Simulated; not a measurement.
Crystal: Be.

```
Be
1.0
     2.28530    0.00000    0.00000
    -1.14265    1.97913    0.00000
     0.00000    0.00000    3.58420
Be
2
Direct
  0.65763 0.32693 0.74341
  0.34006 0.66876 0.24488
```

The cell isn't the ideal one: atoms moved at random.

| Property | Result |
| --- | --- |
| Program | unnamed code |
| Task | relaxation of cell and atoms |
| Functional | r2SCAN |
| Dispersion | D3(BJ) |
| Potentials or basis | all-electron LAPW, scalar-relativistic |
| Basis error allowed | 0.0005 eV/atom |
| k mesh | 13 × 13 × 8 |
| Occupations | gaussian, width 0.15 eV |
| Spin | no spin polarisation |

At the start: volume 8.11 Å³/atom.

Where does the relaxation end?

Over 6 steps the energy falls by 8.9 meV/atom and the volume is 7.70 Å³/atom (-5.0 %); space group P6_3/mmc (No. 194, to 0.05 Å).

The path:
```tsv
step	energy change (eV)	largest force (eV/Å)	volume (Å³)
1	0.0000	0.1175	16.21
2	-0.0148	0.0289	15.73
3	-0.0177	0.0003	15.40
4	-0.0177	0.0000	15.40
5	-0.0177	0.0000	15.40
6	-0.0177	0.0000	15.40
```

Final structure:
```
CELL_PARAMETERS angstrom
2.24627 0.00001 0.00000
-1.12312 1.94530 0.00000
0.00000 0.00000 3.52441
ATOMIC_POSITIONS crystal
Be 0.66551 0.33118 0.74414
Be 0.33218 0.66451 0.24414
```

Caveat: the dispersion damping was fitted for another functional or another form of the correction.

The r2SCAN+D3(BJ) cell relaxation behind this (2 atoms in its input) took 33 s on one thread of Intel Xeon 6975P-C (Granite Rapids), with a peak memory of 0.5 GiB. Command: `dft run input.yaml --threads 1 --pin off --max-ram 2560MiB --backend cpu --events-out ev --progress --plain --runs-dir out`. The host was shared, so the time is rough. The program was a development build.
